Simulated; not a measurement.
Polymorphs of KBr

Theory: DFT r2SCAN, scalar-relativistic, plane waves, PAW. Settings: cutoff 500 eV, Γ-centred meshes no coarser than 0.19 Å⁻¹ for metals and 0.3 Å⁻¹ for insulators (2π included), Gaussian smearing.

All energies are static (0 K, no zero-point motion). The comparison covers the computed candidates alone. No run is spin-polarised.

```tsv
#	started from	space group	atoms	V (Å³/atom)	ΔE (meV/atom)	gap on mesh (eV)
1	database cell	Fm-3m (No. 225)	2	36.1	0	5.07
2	database cell	Pm-3m (No. 221)	2	31.4	52	4.77
```

The lowest structure: Space group Fm-3m (No. 225), cubic, a = 6.609 Å. K has 6 Br at 3.30 Å; Br is coordinated by 6 K at 3.30 Å. Its energy against the elements is -1.988 eV/atom. The zero of energy is the lowest elemental structures computed at the same level; no fitted shifts are applied.

```xyz
2
Lattice="0.0000 3.3044 3.3044 3.3044 0.0000 3.3044 3.3044 3.3044 0.0000" Properties=species:S:1:pos:R:3 pbc="T T T"
K     0.0000    0.0000    0.0000
Br    3.3044    3.3044    3.3044
```

The second: Space group Pm-3m (No. 221), cubic, a = 3.976 Å. K has 8 Br at 3.44 Å and 6 K at 3.98 Å; Br is coordinated by 8 K at 3.44 Å and 6 Br at 3.98 Å.

(1) At what pressure would number 2, the only denser structure, take over if both were incompressible?

## Answers

(1) ΔE/ΔV is 52 meV/atom over 36.08 − 31.42 Å³/atom, about 1.8 GPa. This crude estimate ignores compression.

Time and hardware: 8 of the runs behind this needed 4.7 s to 3.1 min of wall time each (median 11 s), on 1 to 8 threads of Arm Neoverse V2 or Intel Xeon at 2.7 GHz (where recorded). Some hosts were shared, so the times are rough. The program was a development build.
